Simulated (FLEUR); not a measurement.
# Rh (P6_3/mmc) in FLEUR: a series of runs, part 2 of 2

FLEUR MaX-R8.1 (later development tree).

## Step 5: Equation of state, LDA, 14.30 Å³/atom

Input file inp.xml:

```xml
<?xml version="1.0" encoding="UTF-8" standalone="no"?>
<fleurInput fleurInputVersion="0.39">
   <comment>
      Rh                                                                                                  
   </comment>
   <calculationSetup>
      <cutoffs Kmax="4.24" Gmax="13.2" GmaxXC="13.2" numbands="0"/>
      <scfLoop itmax="60" minDistance="0.00001" maxIterBroyd="15" imix="Anderson" alpha="0.05" precondParam="0.0" spinf="2.0" sdNocoIR="T"/>
      <coreElectrons ctail="T" frcor="F" kcrel="0" coretail_lmax="0"/>
      <xcFunctional name="vwn" relativisticCorrections="F"/>
      <magnetism jspins="1"/>
      <soc l_soc="F" theta="0.0" phi="0.0" spav="F"/>
      <expertModes spex="0" secvar="F"/>
      <geometryOptimization l_f="F" forcealpha="1.0" forcemix="BFGS" epsdisp="0.00001" epsforce="0.00001"/>
      <ldaU l_linMix="F" mixParam="0.05" spinf="1.0"/>
   </calculationSetup>
   <cell>
      <bzIntegration valenceElectrons="34.0" mode="hist" fermiSmearingEnergy="0.00183747">
         <kPointListSelection listName="default-1"/>
         <!-- k-points included here -->
         <xi:include xmlns:xi="http://www.w3.org/2001/XInclude" href="kpts.xml"> </xi:include>
      </bzIntegration>
      <!-- symmetry operations included here -->
      <xi:include xmlns:xi="http://www.w3.org/2001/XInclude" href="sym.xml"> </xi:include>
      <bulkLattice scale="1.0000000000">
         <bravaisMatrix>
            <row-1>    5.1608024417804259     0.0000000000000000     0.0000000000000000</row-1>
            <row-2>   -2.5804012208902130     4.4693860185926972     0.0000000000000000</row-2>
            <row-3>    0.0000000000000000     0.0000000000000000     8.3686313558037284</row-3>
         </bravaisMatrix>
      </bulkLattice>
   </cell>
   <atomSpecies>
      <species name="Rhodium (Rh)" element="Rh" atomicNumber="45">
         <mtSphere radius="2.31" gridPoints="787" logIncrement="0.016"/>
         <atomicCutoffs lmax="10" lnonsphr="10"/>
         <electronConfig flipSpins="F">
            <coreConfig>(1s1/2) (2s1/2) (2p1/2) (2p3/2) (3s1/2) (3p1/2) (3p3/2) (3d3/2) (3d5/2)</coreConfig>
            <valenceConfig>(4s1/2) (4p1/2) (4p3/2) (5s1/2) (4d3/2) (4d5/2)</valenceConfig>
            <stateOccupation state="(5s1/2)" spinUp="0.500000" spinDown="0.500000"/>
            <stateOccupation state="(4d3/2)" spinUp="1.600000" spinDown="1.600000"/>
            <stateOccupation state="(4d5/2)" spinUp="2.400000" spinDown="2.400000"/>
         </electronConfig>
         <energyParameters s="5" p="5" d="4" f="4"/>
         <lo type="SCLO" l="0" n="4" eDeriv="0"/>
         <lo type="SCLO" l="1" n="4" eDeriv="0"/>
         <lo type="SCLO" l="1" n="4" eDeriv="1"/>
         <lo type="SCLO" l="2" n="4" eDeriv="2"/>
         <lo type="SCLO" l="3" n="4" eDeriv="2"/>
      </species>
   </atomSpecies>
   <atomGroups>
      <atomGroup species="Rhodium (Rh)">
         <relPos label="                   1">1.000/3.000 -1.000/3.000 1.000/4.000</relPos>
         <relPos label="                   2">-1.000/3.000 1.000/3.000 -1.000/4.000</relPos>
         <force calculate="T" relaxXYZ="TTT"/>
      </atomGroup>
   </atomGroups>
   <output dos="F" band="F" slice="F">
      <checks vchk="F" cdinf="F"/>
      <bandDOS minEnergy="-.5*Htr" maxEnergy="0.5*Htr" sigma="0.015" storeEVData="T"/>
      <vacuumDOS vacdos="F" integ="F" star="F" nstars="0" locx1="0.0" locy1="0.0" locx2="0.0" locy2="0.0" nstm="0" tworkf="0.0"/>
      <unfoldingBand unfoldBand="F" supercellX="1" supercellY="1" supercellZ="1"/>
      <plotting iplot="0" polar="F">
         <plot TwoD="T" vec1="  1.0  0.0  0.0" vec2="  0.0  1.0  0.0" vec3="  0.0  0.0  1.0" zero="  0.0  0.0  0.0" file="plot"/>
      </plotting>
      <chargeDensitySlicing numkpt="0" minEigenval="0.0" maxEigenval="0.0" nnne="0" pallst="F"/>
      <specialOutput eonly="F"/>
      <moessbauerParams electricFieldGradient="T" isomerShift="T" coreHyperfine="T" valenceHyperfine="T"/>
      <magneticCircularDichroism mcd="F" energyLo="-10.0" energyUp="0.0"/>
   </output>
  <!-- We include the file relax.xml here to enable relaxations (see documentation) -->
  <xi:include xmlns:xi="http://www.w3.org/2001/XInclude" href="relax.xml"> <xi:fallback/> </xi:include>
</fleurInput>
```

Command:

```
> inpgen -f crystal.txt -profile fastHighL
> # inp.xml edited to the form shown
> fleur_MPI
```

Wall time 41 s (1 thread of Intel Xeon at 2.70GHz, shared host); peak memory 0.09 GiB.

It converged, with:

```
Free energy                                           : -260180.1560 eV
Band gap on the k mesh                                : none (metal or under the smearing width)
Valence electrons inside the program's atomic spheres : Rh 15.17 (radii Rh 2.31 bohr)
```

## Step 6: Equation of state, LDA, 14.87 Å³/atom (volume scaled by 1.04)

Edit inp.xml of step 5 so:

```diff
@@ -24,3 +24,3 @@
       <xi:include xmlns:xi="http://www.w3.org/2001/XInclude" href="sym.xml"> </xi:include>
-      <bulkLattice scale="1.0000000000">
+      <bulkLattice scale="1.0131594038">
          <bravaisMatrix>
```

Potentials or basis: all-electron, FLAPW.

Command:

```
> inpgen -f crystal.txt -profile fastHighL
> # inp.xml edited to the form shown
> fleur_MPI
```

Wall time 33 s (1 thread of Intel Xeon at 2.70GHz, shared host); peak memory 0.09 GiB.

Results (log left out):

- Free energy: -260179.9888 eV
- Band gap on the k mesh: none (metal or under the smearing width)
- Valence electrons inside the program's atomic spheres: Rh 15.12 (radii Rh 2.31 bohr)

## Step 7: Equation of state, LDA, 15.16 Å³/atom (volume scaled by 1.06)

Edit inp.xml of step 6 so:

```diff
@@ -24,3 +24,3 @@
       <xi:include xmlns:xi="http://www.w3.org/2001/XInclude" href="sym.xml"> </xi:include>
-      <bulkLattice scale="1.0131594038">
+      <bulkLattice scale="1.0196128224">
          <bravaisMatrix>
```

Command:

```
> inpgen -f crystal.txt -profile fastHighL
> # inp.xml edited to the form shown
> fleur_MPI
```

It took 34 s on 1 thread of Intel Xeon at 2.70GHz, shared host; peak memory 0.09 GiB.

The run converged. Its results:

```
Free energy                                           : -260179.8873 eV
Band gap on the k mesh                                : none (metal or under the smearing width)
Valence electrons inside the program's atomic spheres : Rh 15.09 (radii Rh 2.31 bohr)
```

## Step 8: Equation of state, LDA

No new run: the results of the series are fitted here.

What came out:

- Equilibrium volume: 13.27 Å³/atom (rough: see the caveat)
- Bulk modulus at fixed shape and positions: 320 GPa (rough)

Energy against volume, from the lowest point:
```tsv
volume (Å³/atom)	energy (meV/atom)
13.444	0.00
13.730	12.46
14.302	65.85
14.874	149.46
15.160	200.21
```

Caveat: the minimum lies near or beyond the end of the volumes run; the cell was scaled at fixed shape and fractional positions, which overstates the stiffness of a crystal with free parameters, most of all of layers and chains.
